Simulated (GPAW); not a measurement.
# Li2ZrN2 (P-3m1) in GPAW: convergence with smearing width (eV)

Aim: find how far smearing width (eV) must go before the results for Li2ZrN2 settle, at r2SCAN. This setting moves, with any that are tied to it; all else stays.

All numbers are computed with GPAW 26.7.0; they aren't measurements. Logs are shortened: lines on timing, memory, paths and dates and some standing lists are left out, and cuts for length are marked. The log counts tension as positive stress, the text compression.

### 1 Starting point

Symmetry: P-3m1, No. 164, trigonal system. Conventional cell: a = 3.278 Å, b = 3.278 Å, c = 5.434 Å, α = 90.00°, β = 90.00°, γ = 120.00°. Zr (site symmetry -3m) is surrounded by 6 N at 2.25 Å. Around N (site symmetry 3m) lie 4 Li at 2.08 to 2.14 Å and 3 Zr at 2.25 Å. Li (site symmetry 3m) has 4 N at 2.08 to 2.14 Å and 3 Li at 2.28 Å as nearest neighbours.

The cell comes from a database or a generator and needn't be the stable form of this composition.

### 2 With smearing width (eV) 0.5

run.py reads:

```python
from ase.dft.bandgap import bandgap
from ase.io import read, write
from ase.units import GPa
from gpaw import GPAW, PW

atoms = read('Li2ZrN2.xyz')

calc = GPAW(mode=PW(800),
            xc='MGGA_X_R2SCAN+MGGA_C_R2SCAN',
            kpts={'size': (6, 6, 3), 'gamma': True},
            occupations={'name': 'methfessel-paxton', 'width': 0.5, 'order': 1},
            nbands=26,
            convergence={'density': 1e-05, 'energy': 1e-05},
            maxiter=100,
            txt='gpaw.txt')
atoms.calc = calc
energy = atoms.get_potential_energy()
forces = atoms.get_forces()
stress = atoms.get_stress()
calc.write('gs.gpw')
write('result.traj', atoms)
print(f'Energy: {energy:.6f} eV')
print('Forces (eV/A):')
print(forces.round(4))
print('Stress (GPa):', (stress / GPa).round(3))
print('Fermi level:', round(calc.get_fermi_level(), 4), 'eV')
print(f'Gap: {bandgap(calc)[0]:.4f} eV, direct: {bandgap(calc, direct=True)[0]:.4f} eV')
```

Li2ZrN2.xyz reads:

```xyz
5
Lattice="3.2783064705 0.0000000000 0.0000000000 -1.6391532353 2.8390966849 0.0000000000 0.0000000000 0.0000000000 5.4338110900" Properties=species:S:1:pos:R:3 pbc="T T T"
Zr     0.0000000000      0.0000000000      0.0000000000
N     -0.0000000002      1.8927311234      1.2123091735
N      1.6391532354      0.9463655615      4.2215019165
Li    -0.0000000002      1.8927311234      3.3495463473
Li     1.6391532354      0.9463655615      2.0842647427
```

Potentials or basis: GPAW PAW data sets (gpaw-data 1.2.1), pw.

Run with:

```console
OMP_NUM_THREADS=1 python run.py
```

It took 49 s on 1 thread of Intel Xeon Platinum 8488C (Sapphire Rapids), shared host; peak memory 0.31 GiB.

What came out:

```
Free energy            : -48.2908 eV
Pressure               : 0.2 GPa
Largest force          : 0.180 eV/Å
Band gap on the k mesh : 2.15 eV, indirect (least direct gap 2.93 eV)
```

### 3 With smearing width (eV) 0.3

Edit run.py of step 2 so:

```diff
@@ -10,3 +10,3 @@
             kpts={'size': (6, 6, 3), 'gamma': True},
-            occupations={'name': 'methfessel-paxton', 'width': 0.5, 'order': 1},
+            occupations={'name': 'methfessel-paxton', 'width': 0.3, 'order': 1},
             nbands=26,
```

Li2ZrN2.xyz is that of step 2.

Potentials or basis: GPAW PAW data sets (gpaw-data 1.2.1), pw.

Run with:

```console
OMP_NUM_THREADS=1 python run.py
```

Run time: 51 s. Hardware: 1 thread of Intel Xeon Platinum 8488C (Sapphire Rapids), shared host; peak memory 0.31 GiB.

Results:

```yaml
Free_energy: -48.2942 eV
Pressure: 0.2 GPa
Largest_force: 0.181 eV/Å
Band_gap_on_the_k_mesh: 2.15 eV, indirect (least direct gap 2.93 eV)
```

### 4 With smearing width (eV) 0.2

Edit run.py of step 3 so:

```diff
@@ -10,3 +10,3 @@
             kpts={'size': (6, 6, 3), 'gamma': True},
-            occupations={'name': 'methfessel-paxton', 'width': 0.3, 'order': 1},
+            occupations={'name': 'methfessel-paxton', 'width': 0.2, 'order': 1},
             nbands=26,
```

Li2ZrN2.xyz is that of step 3.

Run with:

```console
OMP_NUM_THREADS=1 python run.py
```

Wall time 50 s (1 thread of Intel Xeon Platinum 8488C (Sapphire Rapids), shared host); peak memory 0.31 GiB.

The run converged. Its results:

```
Free energy            : -48.2953 eV
Pressure               : 0.2 GPa
Largest force          : 0.183 eV/Å
Band gap on the k mesh : 2.15 eV, indirect (least direct gap 2.93 eV)
```

### 5 With smearing width (eV) 0.15

Edit run.py of step 4 so:

```diff
@@ -10,3 +10,3 @@
             kpts={'size': (6, 6, 3), 'gamma': True},
-            occupations={'name': 'methfessel-paxton', 'width': 0.2, 'order': 1},
+            occupations={'name': 'methfessel-paxton', 'width': 0.15, 'order': 1},
             nbands=26,
```

Li2ZrN2.xyz is that of step 4.

Run with:

```console
OMP_NUM_THREADS=1 python run.py
```

Run time: 48 s. Hardware: 1 thread of Intel Xeon Platinum 8488C (Sapphire Rapids), shared host; peak memory 0.31 GiB.

It converged, with:

```yaml
Free_energy: -48.2956 eV
Pressure: 0.2 GPa
Largest_force: 0.183 eV/Å
Band_gap_on_the_k_mesh: 2.15 eV, indirect (least direct gap 2.93 eV)
```

### 6 With smearing width (eV) 0.1

Edit run.py of step 5 so:

```diff
@@ -10,3 +10,3 @@
             kpts={'size': (6, 6, 3), 'gamma': True},
-            occupations={'name': 'methfessel-paxton', 'width': 0.15, 'order': 1},
+            occupations={'name': 'methfessel-paxton', 'width': 0.1, 'order': 1},
             nbands=26,
```

Li2ZrN2.xyz is that of step 5.

Potentials or basis: GPAW PAW data sets (gpaw-data 1.2.1), pw.

Run with:

```console
OMP_NUM_THREADS=1 python run.py
```

Wall time 50 s (1 thread of Intel Xeon Platinum 8488C (Sapphire Rapids), shared host); peak memory 0.31 GiB.

It converged, with:

```yaml
Free_energy: -48.2959 eV
Pressure: 0.2 GPa
Largest_force: 0.184 eV/Å
Band_gap_on_the_k_mesh: 2.15 eV, indirect (least direct gap 2.93 eV)
```

### 7 With smearing width (eV) 0.05

Edit run.py of step 6 so:

```diff
@@ -10,3 +10,3 @@
             kpts={'size': (6, 6, 3), 'gamma': True},
-            occupations={'name': 'methfessel-paxton', 'width': 0.1, 'order': 1},
+            occupations={'name': 'methfessel-paxton', 'width': 0.05, 'order': 1},
             nbands=26,
```

Li2ZrN2.xyz is that of step 6.

Run with:

```console
OMP_NUM_THREADS=1 python run.py
```

Wall time 47 s (1 thread of Intel Xeon Platinum 8488C (Sapphire Rapids), shared host); peak memory 0.31 GiB.

It converged, with:

```yaml
Free_energy: -48.2962 eV
Pressure: 0.2 GPa
Largest_force: 0.184 eV/Å
Band_gap_on_the_k_mesh: 2.15 eV, indirect (least direct gap 2.93 eV)
```

### 8 With smearing width (eV) 0.025

Edit run.py of step 7 so:

```diff
@@ -10,3 +10,3 @@
             kpts={'size': (6, 6, 3), 'gamma': True},
-            occupations={'name': 'methfessel-paxton', 'width': 0.05, 'order': 1},
+            occupations={'name': 'methfessel-paxton', 'width': 0.025, 'order': 1},
             nbands=26,
```

Li2ZrN2.xyz is that of step 7.

Run with:

```console
OMP_NUM_THREADS=1 python run.py
```

It took 46 s on 1 thread of Intel Xeon Platinum 8488C (Sapphire Rapids), shared host; peak memory 0.31 GiB.

The run converged. Its results:

```
Free energy            : -48.2962 eV
Pressure               : 0.2 GPa
Largest force          : 0.184 eV/Å
Band gap on the k mesh : 2.15 eV, indirect (least direct gap 2.93 eV)
```

### 9 With smearing width (eV) 0.01

Edit run.py of step 8 so:

```diff
@@ -10,3 +10,3 @@
             kpts={'size': (6, 6, 3), 'gamma': True},
-            occupations={'name': 'methfessel-paxton', 'width': 0.025, 'order': 1},
+            occupations={'name': 'methfessel-paxton', 'width': 0.01, 'order': 1},
             nbands=26,
```

Li2ZrN2.xyz is that of step 8.

Potentials or basis: GPAW PAW data sets (gpaw-data 1.2.1), pw.

Run with:

```console
OMP_NUM_THREADS=1 python run.py
```

gpaw.txt:

```text
__  _  _
 | _ |_)|_||  |
 |__||  | ||/\| - 26.7.0

Input parameters:
  mode=PW(ecut=800.0),
  convergence={'density': 1e-05, 'energy': 1e-05},
  kpts=MonkhorstPack(size=(6, 6, 3), gamma=True),
  maxiter=100,
  nbands=26,
  occupations=Occupations(name='methfessel-paxton', width=0.01, order=1),
  xc=XC(name='MGGA_X_R2SCAN+MGGA_C_R2SCAN')

Diagonalizing LCAO Hamiltonian
Converting LCAO to pw mode

            N
         Li

         N  Li

       Zr

Atoms  # Å, Bohr magnetons
|   | symbol |         x |        y |        z |    initial magnetic moments |
|---|--------|-----------|----------|----------|-----------------------------|
| 0 |     Zr |  0.000000 | 0.000000 | 0.000000 | ( 0.0000,  0.0000,  0.0000) |
| 1 |      N | -0.000000 | 1.892731 | 1.212309 | ( 0.0000,  0.0000,  0.0000) |
| 2 |      N |  1.639153 | 0.946366 | 4.221502 | ( 0.0000,  0.0000,  0.0000) |
| 3 |     Li | -0.000000 | 1.892731 | 3.349546 | ( 0.0000,  0.0000,  0.0000) |
| 4 |     Li |  1.639153 | 0.946366 | 2.084265 | ( 0.0000,  0.0000,  0.0000) |

Unit cell  # Å
| periodic |         x |        y |        z |  lengths |     angles |
|----------|-----------|----------|----------|----------|------------|
|      yes |  3.278306 | 0.000000 | 0.000000 | 3.278306 |  90.000000 |
|      yes | -1.639153 | 2.839097 | 0.000000 | 3.278306 |  90.000000 |
|      yes |  0.000000 | 0.000000 | 5.433811 | 5.433811 | 120.000000 |

Number of symmetries: 12
Symmetry operations  # r_c * U_cc + t_c -> r_c
|    | kind |            matrix            |
|----|------|------------------------------|
|  0 |  σ   |  1, 1, 0,  0,-1, 0,  0, 0, 1 |
|  1 |  S6  |  1, 1, 0, -1, 0, 0,  0, 0,-1 |
|  2 |  E   |  1, 0, 0,  0, 1, 0,  0, 0, 1 |
|  3 |  C2  |  1, 0, 0, -1,-1, 0,  0, 0,-1 |
|  4 |  C2  |  0, 1, 0,  1, 0, 0,  0, 0,-1 |
|  5 |  C3  |  0, 1, 0, -1,-1, 0,  0, 0, 1 |
|  6 |  S6  |  0,-1, 0,  1, 1, 0,  0, 0,-1 |
|  7 |  σ   |  0,-1, 0, -1, 0, 0,  0, 0, 1 |
|  8 |  σ   | -1, 0, 0,  1, 1, 0,  0, 0, 1 |
|  9 |  i   | -1, 0, 0,  0,-1, 0,  0, 0,-1 |
| 10 |  C3  | -1,-1, 0,  1, 0, 0,  0, 0, 1 |
| 11 |  C2  | -1,-1, 0,  0, 1, 0,  0, 0,-1 |

BZ-sampling:
  Number of BZ points: 108
  Number of IBZ points: 17

  Monkhorst-Pack size: [6, 6, 3]
  Monkhorst-Pack shift: [0.08333333333333333, 0.08333333333333333, 0.0]

K-points  # in reciprocal-cell coordinates
|     |                                coordinates |     weight |
|-----|--------------------------------------------|------------|
|   0 | (  0.00000000,   0.00000000,   0.00000000) | 0.00925926 |
|   1 | (  0.00000000,   0.00000000,   0.33333333) | 0.01851852 |
|   2 | (  0.16666667,   0.00000000,  -0.33333333) | 0.05555556 |
|   3 | (  0.16666667,   0.00000000,   0.00000000) | 0.05555556 |
|   4 | (  0.16666667,   0.00000000,   0.33333333) | 0.05555556 |
|   5 | (  0.33333333,  -0.16666667,   0.00000000) | 0.05555556 |
|   6 | (  0.33333333,  -0.16666667,   0.33333333) | 0.11111111 |
|   7 | (  0.33333333,   0.00000000,  -0.33333333) | 0.05555556 |
|   8 | (  0.33333333,   0.00000000,   0.00000000) | 0.05555556 |
|   9 | (  0.33333333,   0.00000000,   0.33333333) | 0.05555556 |
| ... |                                            |            |
|  16 | (  0.50000000,   0.50000000,   0.33333333) | 0.05555556 |

Plane wave coefficients: 2619
Cutoff: 800.0 eV

Spin-components: 1 (collinear spins)
Bands:           26
Projectors:      22
Spin-degeneracy: 2
Datatype:        complex128

Parallelization:
  kpt:    1
  domain: 1
  band:   1

Density:
  Valence electrons: 24.0
  Components: 1
  Grid points: [24 24 36]
  Charge: 0.0  # |e|

Potential:
  Grid points: [24 24 36]

species:
  Zr:
    name:    Zirconium
    Z:       40.0
    valence: 12
    core:    28
    charge:  0.0  # [|e|]
    compensation charges:
      type: gauss
      rc: 0.40  # [Å]
      lmax: 2
    cutoffs:
      filter: 2.39  # [Å]
      core: 1.59  # [Å]
    projectors
    | kind |    occ | energy [eV] | rcut [Å] |
    |------|--------|-------------|----------|
    |   4s |  2.000 |     -54.478 |    1.323 |
    |   5s |  2.000 |      -4.438 |    1.323 |
    |   4p |  6.000 |     -32.467 |    1.334 |
    |   5p |  0.000 |      -1.470 |    1.334 |
    |   4d |  2.000 |      -3.600 |    1.244 |
    |    d |        |      23.611 |    1.244 |

    Using partial waves for Zr as LCAO basis

  N:
    name:    Nitrogen
    Z:       7.0
    valence: 5
    core:    2
    charge:  0.0  # [|e|]
    compensation charges:
      type: gauss
      rc: 0.18  # [Å]
      lmax: 2
    cutoffs:
      filter: 1.11  # [Å]
      core: 0.96  # [Å]
    projectors
    | kind |    occ | energy [eV] | rcut [Å] |
    |------|--------|-------------|----------|
    |   2s |  2.000 |     -18.583 |    0.603 |
    |   2p |  3.000 |      -7.089 |    0.529 |
    |    s |        |       8.629 |    0.603 |
    |    p |        |      20.123 |    0.529 |
    |    d |        |       0.000 |    0.577 |

    Using partial waves for N as LCAO basis

  Li:
    name:    Lithium
    Z:       3.0
    valence: 1
    core:    2
    charge:  0.0  # [|e|]
    compensation charges:
      type: gauss
      rc: 0.33  # [Å]
      lmax: 2
    cutoffs:
      filter: 1.91  # [Å]
      core: 2.55  # [Å]
    projectors
    | kind |    occ | energy [eV] | rcut [Å] |
    |------|--------|-------------|----------|
    |   2s |  1.000 |      -2.874 |    1.058 |
    |   2p |  0.000 |      -1.090 |    1.058 |
    |    s |        |      24.337 |    1.058 |

    Using partial waves for Li as LCAO basis

Reference energy: -101262.589884  # eV

eigensolver:
  PPCG
  Converge bands: occupied
  niter=2

density mixing:
  MSR1-Mixer
  Pratt-step length: 0.05
  Maximum mixing coefficient: 0.75
  Old densities: 10
  SVD Regularization: 0.005
  Good broyden scale: 1.0
  Trust region scale: 1.0
  Backstep threshold: 4.0
  History deletion threshold: 6.0
  Fourier metric: weight=20.0, sigma=0.015

occupation numbers:
  Methfessel-Paxton:
    width: 0.0100  # eV
    order: 1

poisson solver:
  ecut: 6400.0  # eV

xc functional:
  name: MGGA_X_R2SCAN+MGGA_C_R2SCAN with 2 nearest neighbor stencil

convergence criteria:
[... 6 lines left out ...]
|iter     | |      energy | eigst |  dens |
|---------|-|-------------|-------|-------|
|iter:   1| |  -59.656829 | +0.17 |       |
|iter:   2| |  -50.790896 | -1.04 | -0.71 |
|iter:   3| |  -48.677191 | -0.35 | -0.76 |
|iter:   4| |  -48.289019 | -1.33 | -1.18 |
|iter:   5| |  -48.308009 | -2.29 | -1.56 |
|iter:   6| |  -48.297330 | -3.08 | -2.02 |
|iter:   7| |  -48.296484 | -3.44 | -2.58 |
|iter:   8| |  -48.296230 | -4.69 | -2.82 |
|iter:   9| |  -48.296239 | -5.89 | -3.74 |
|iter:  10| |  -48.296239c| -6.99 | -4.27 |
|iter:  11| |  -48.296239c| -7.71c| -5.15c|

Converged in 11 steps
Energy contributions relative to reference atoms: (reference = -101262.589884)

Energy contributions:
  Kinetic:          25.054279
  Coulomb:         -25.434266
  Zero:              0.368704
  External:          0.000000
  Xc:              -48.284956
  Entropy:           0.000000
  Spinorbit:         0.000000
  ----------------------------
  Free energy:     -48.296239
  Extrapolated:    -48.296239

dipole moment: (-5.983898, -10.364415, -19.836687)  # |e|*Ang

Fermi level: 7.549
Eigenvalues  # (at kpt = [0.000, 0.000, 0.000])
| band index |      eig [eV] | occ [0-2] |
|------------|---------------|-----------|
|          0 |       -43.108 |     2.000 |
|        ... |               |           |
|          4 |        -7.776 |     2.000 |
|          5 |        -6.200 |     2.000 |
|          6 |         1.894 |     2.000 |
|          7 |         3.641 |     2.000 |
|          8 |         3.641 |     2.000 |
|          9 |         6.099 |     2.000 |
[... 8 lines left out ...]
|         18 |        14.991 |     0.000 |
|         19 |        16.584 |     0.000 |
|        ... |               |           |
|         25 |        25.369 |     0.000 |

Gap: 2.148 eV
Transition (v -> c):
  (s=0, k=0, n=11, [0.00, 0.00, 0.00]) -> (s=0, k=16, n=12, [0.50, 0.50, 0.33])
Direct/indirect transitions are different
Direct gap: 2.928 eV
Transition at: (s=0, k=16, n=11, [0.50, 0.50, 0.33])

Forces  # eV/Ang
|        x |        y |        z |
|----------|----------|----------|
|  0.00000 |  0.00000 |  0.00000 |  # Zr   0
| -0.00000 |  0.00000 | -0.18392 |  # N    1
|  0.00000 | -0.00000 |  0.18392 |  # N    2
|  0.00000 | -0.00000 | -0.06156 |  # Li   3
| -0.00000 |  0.00000 |  0.06156 |  # Li   4

Stress tensor  # eV/Ang^3
|         x |         y |         z |
|-----------|-----------|-----------|
| -0.001364 | -0.000000 |  0.000000 |
| -0.000000 | -0.001364 | -0.000000 |
|  0.000000 | -0.000000 | -0.001044 |

# Writing to gs.gpw (mode='')
```

Wall time 47 s (1 thread of Intel Xeon Platinum 8488C (Sapphire Rapids), shared host); peak memory 0.31 GiB.

What came out:

```yaml
Free_energy: -48.2962 eV
Pressure: 0.2 GPa
Largest_force: 0.184 eV/Å
Band_gap_on_the_k_mesh: 2.15 eV, indirect (least direct gap 2.93 eV)
```

### 10 The series at a glance

```tsv
smearing width (eV)	energy less the tightest run, at zero smearing (meV/atom)	largest force (eV/Å)	SCF cycles	CPU time (s)	peak memory (GiB)
0.5	0.38	0.180	11	49	0.31
0.3	0.13	0.181	11	51	0.31
0.2	0.08	0.183	11	50	0.31
0.15	0.07	0.183	11	48	0.31
0.1	0.04	0.184	11	50	0.31
0.05	0.00	0.184	11	47	0.31
0.025	0.00	0.184	11	46	0.31
0.01	0.00	0.184	11	47	0.31
```

Against the tightest run, the energy stays within 1 meV/atom from 0.5 on; the largest force stays within 0.005 eV/Å from 0.5 on. The tightest run that finished is the yardstick and may itself not be fully converged.

Caveats: this smearing can pin the Fermi level at a band edge; the PAW data sets were made with another functional, which shifts forces and pressure a little; an odd mesh through Γ misses points on the zone boundary, where band edges often lie.
